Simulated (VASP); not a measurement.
# GaAs: single point with PBE

The system is GaAs.

```
CELL_PARAMETERS angstrom
3.71992 0.00000 0.00000
-1.85996 3.22154 0.00000
0.00000 0.00000 5.89256
ATOMIC_POSITIONS crystal
Ga 0.00000 0.00000 0.50000
Ga 0.00000 0.00000 0.00000
As 0.66667 0.33333 0.75000
As 0.33333 0.66667 0.25000
```

Measurements of this composition are mostly on another form, of space group No. 216.

The cell isn't the ideal one: Al replaced by Ga, lengths x 1.003, strained and moved within the space group.

| Property | Result |
| --- | --- |
| Program | VASP 6.6.1 |
| Task | single point |
| Functional | PBE |
| Potentials or basis | VASP PAW PBE potentials, release 64 (Ga_d, As) |
| Cutoff | 520 eV |
| k mesh | 15 × 15 × 8 |
| Occupations | gaussian, width 0.1 eV |
| Spin | no spin polarisation |

```yaml
Pressure: 11.3 GPa
Band_gap_on_the_k_mesh: none (metal or under the smearing width)
```

Stress tensor (GPa, compression positive):
```
 9.81  0.00  0.00
 0.00  9.81  0.00
 0.00  0.00 14.17
```

Levels at points of the mesh, in eV from the Fermi level:
```csv
k point,band 14,band 15,band 16,band 17,band 18,band 19,band 20,band 21,band 22,band 23
"(0.00, 0.00, 0.00)",-0.57,-0.57,0.05,0.05,0.11,0.52,2.15,4.97,4.97,5.19
"(0.00, 0.00, 0.50)",-4.48,-0.16,-0.16,-0.16,-0.16,1.96,1.96,4.22,4.22,4.22
```

Run time: 2.1 min on 1 thread of AMD EPYC 9R45 96-Core Processor (Zen 5) (shared host), peak memory 0.31 GiB.
